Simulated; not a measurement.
A plane-wave DFT run (scalar-relativistic PAW potentials unless the input names others): input and command.

```yaml
crystal:
  lattice:
    - [4.2769396934, 0.0, 0.0]
    - [-2.1384698467, 3.703938425, 0.0]
    - [0.0, 0.0, 5.2381599548]
  atoms:
    - { symbol: Mo, position: [0.0, 0.0, 0.0] }
    - { symbol: V, position: [0.6666666667, 0.3333333333, 0.3333333333] }
    - { symbol: V, position: [0.3333333333, 0.6666666667, 0.1666666667] }
    - { symbol: V, position: [1.0, 0.0, 0.5] }
    - { symbol: V, position: [0.6666666667, 0.3333333333, 0.8333333333] }
    - { symbol: V, position: [0.3333333333, 0.6666666667, 0.6666666667] }
basis:
  ecutwfc: 420
kpoints:
  mp_grid: { grid: [12, 12, 8] }
hamiltonian:
  xc: pbe
scf:
  occupations: { method: gaussian, width: 0.1 }
  max_iter: 100
output:
  forces: true
  eigenvalues: true
  stress: true
relax:
  adjacent_minimum: "off"
  f_tol: 0.01
  max_steps: 2
  cell: { stress_tol: 0.05 }
```

```bash
dft run input.yaml --threads 2 --pin off --max-ram 5120MiB --backend cpu --events-out ev --progress --plain --runs-dir out
```

Abridged log:
```
Basis set: ecut = 420 eV, 1607 PW (Γ), exchange–correlation on 60×60×72 points (8 copies of the dense FFT grid, shifted against one another)
Bands: 48, of which v1, the nominal top of the filled ones, is band 40 counted from 1 (39 counted from 0)
Symmetry: 12 space group operations
k-points: 131 of 1152
SCF iter   1: F=—  HF=-19518.358562 eV  |F-HF|=—  |Δ(HF+E_count)|=         —  Δρ=6.30e-3  dr2=2.84e-2  ethr=1.77e-3  ⟨swp⟩=4.3  Hψ=20233  notcnv=0
SCF iter   2: F=—  HF=-19518.357432 eV  |F-HF|=—  |Δ(HF+E_count)|=   1.13e-3  Δρ=3.04e-3  dr2=4.42e-3  ethr=3.59e-5  ⟨swp⟩=1.3  Hψ=7398  notcnv=0  defer=1
SCF iter   3: F=—  HF=-19518.357390 eV  |F-HF|=—  |Δ(HF+E_count)|=   4.21e-5  Δρ=6.71e-4  dr2=1.99e-4  ethr=5.60e-6  ⟨swp⟩=1.8  Hψ=6498  notcnv=0  defer=1
SCF iter   4: F=—  HF=-19518.357403 eV  |F-HF|=—  |Δ(HF+E_count)|=   1.33e-5  Δρ=1.21e-4  dr2=9.01e-6  ethr=2.51e-7  ⟨swp⟩=2.6  Hψ=9019  notcnv=0  defer=1
SCF iter   5: F=—  HF=-19518.357554 eV  |F-HF|=—  |Δ(HF+E_count)|=   1.50e-4  Δρ=3.14e-5  dr2=5.86e-7  ethr=1.14e-8  ⟨swp⟩=2.0  Hψ=7892  notcnv=0  defer=1
SCF iter   6: F=—  HF=-19518.357554 eV  |F-HF|=—  |Δ(HF+E_count)|=   4.25e-8  Δρ=1.21e-5  dr2=1.31e-7  ethr=1.27e-10  ⟨swp⟩=8.2  Hψ=23600  notcnv=0
SCF iter   7: F=-19518.357554 eV  HF=-19518.357554 eV  |F-HF|=7.46e-9  |Δ(HF+E_count)|=   4.95e-9  Δρ=3.61e-6  dr2=8.71e-9  ethr=1.27e-10  ⟨swp⟩=3.3  Hψ=16580  notcnv=0
SCF 1 converged in 7 iterations: F = -19518.357554 eV  dr2 = 8.71e-9
relax step   1: F+E_penalty+E_count = -19518.35755355 eV  Δ(F+E_penalty+E_count) = +0.000e0 eV  max|allowed force component| = 5.554e-1 eV/Å  Δτ_max = 0.0000 Å  P = -0.156 GPa  Ω = 82.980 Å³  (7 SCF iters, dr2 threshold 1.00e-7 eV, accepted)
Crystal: 6 atoms, lattice volume = 82.889 Å³
Initial density: handed on by an earlier stage of this run
Initial wavefunctions: those handed on with the density
SCF iter   1: F=—  HF=-19518.408706 eV  |F-HF|=—  |Δ(HF+E_count)|=         —  Δρ=1.10e-2  dr2=2.41e-1  ethr=3.03e-4  ⟨swp⟩=1.1  Hψ=27780  notcnv=0
SCF iter   2: F=—  HF=-19518.396821 eV  |F-HF|=—  |Δ(HF+E_count)|=   1.19e-2  Δρ=4.79e-3  dr2=5.54e-2  ethr=3.03e-4  ⟨swp⟩=1.0  Hψ=6288  notcnv=0
SCF iter   3: F=—  HF=-19518.392135 eV  |F-HF|=—  |Δ(HF+E_count)|=   4.69e-3  Δρ=7.22e-4  dr2=9.46e-4  ethr=7.01e-5  ⟨swp⟩=1.5  Hψ=6390  notcnv=0
SCF iter   4: F=—  HF=-19518.392008 eV  |F-HF|=—  |Δ(HF+E_count)|=   1.27e-4  Δρ=1.74e-4  dr2=3.10e-5  ethr=1.20e-6  ⟨swp⟩=2.0  Hψ=8342  notcnv=0
SCF iter   5: F=—  HF=-19518.392067 eV  |F-HF|=—  |Δ(HF+E_count)|=   5.84e-5  Δρ=6.01e-5  dr2=3.97e-6  ethr=3.92e-8  ⟨swp⟩=2.0  Hψ=7846  notcnv=0
SCF iter   6: F=—  HF=-19518.392065 eV  |F-HF|=—  |Δ(HF+E_count)|=   1.89e-6  Δρ=2.28e-5  dr2=4.92e-7  ethr=5.03e-9  ⟨swp⟩=2.0  Hψ=7136  notcnv=0
SCF iter   7: F=—  HF=-19518.392065 eV  |F-HF|=—  |Δ(HF+E_count)|=   3.82e-8  Δρ=7.70e-6  dr2=8.06e-8  ethr=6.23e-10  ⟨swp⟩=2.0  Hψ=8041  notcnv=0
SCF iter   8: F=—  HF=-19518.392065 eV  |F-HF|=—  |Δ(HF+E_count)|=   4.84e-9  Δρ=3.08e-6  dr2=1.51e-8  ethr=1.02e-10  ⟨swp⟩=1.4  Hψ=6359  notcnv=0
SCF iter   9: F=-19518.392065 eV  HF=-19518.392065 eV  |F-HF|=7.28e-12  |Δ(HF+E_count)|=  8.59e-10  Δρ=1.62e-7  dr2=1.55e-11  ethr=1.00e-12  ⟨swp⟩=5.6  Hψ=23681  notcnv=0
SCF 2 converged in 9 iterations: F = -19518.392065 eV  dr2 = 1.55e-11
relax step   2: F+E_penalty+E_count = -19518.39206485 eV  Δ(F+E_penalty+E_count) = -3.451e-2 eV  max|allowed force component| = 1.462e-1 eV/Å  Δτ_max = 0.0511 Å  P = -0.032 GPa  Ω = 82.889 Å³  energy of the carried Pulay correction = +4.717e-5 eV  (9 SCF iters, accepted)
Step failed. What follows is not a result of the run: it is the report of the last solve that finished, which converged after 9 SCF iterations.
Free energy (F): -19518.392065 eV
Harris-Foulkes:  -19518.392065 eV  (|F-HF|=7.28e-12)
Internal energy: -19518.347103 eV  (E = F + TS)
E sigma→0 (E₀):  -19518.369584 eV
Entropy (-TS):   -0.044962 eV (-7.494 meV/atom)
Fermi energy:    17.308050 eV
--- Forces (eV/Å), atoms counted from 1 ---
  atom   1  Mo     0.00000000     0.00000000     0.00000000
  atom   2  V      0.00000000     0.00000000     0.14616358
  atom   3  V      0.00000000     0.00000000     0.05427628
  atom   4  V      0.00000000     0.00000000     0.00000000
  atom   5  V      0.00000000     0.00000000    -0.05427628
  atom   6  V      0.00000000     0.00000000    -0.14616358
--- Stress (GPa, compression-positive) ---
       -0.135089       0.000000       0.000000
        0.000000      -0.135089       0.000000
        0.000000       0.000000      -0.072541
  P = ⅓ Tr σ = -0.1142 GPa (-1.142 kbar)
End of that report.
this run last wrote the structure of step 2 to <dir>
```

What should be changed?

The fault is too few relaxation steps (relax.max_steps: 45 → 2, the first being the value of the sound run). Setting it back cures it. The log, from which this was withheld above, says: «Error: variable-cell relaxation did not converge after 2 steps: max|allowed force component| = 1.46e-1 eV/Å (threshold 1.0e-2), largest principal stress residual = 5.24e-2 GPa on the free part of the cell (threshold 5.0e-2). Raise `relax.max_steps` over both its present limit and 2, loosen the thresholds …» The run stopped without converging. A reference run from the same start on usual settings converged, and the end of its own relaxation has pressure -0.03 GPa, largest force 0.000 eV/Å, no gap on the mesh.

Time: 60 s on 2 threads of Intel(R) Xeon(R) Processor @ 2.70GHz (shared host), peak memory 0.69 GiB.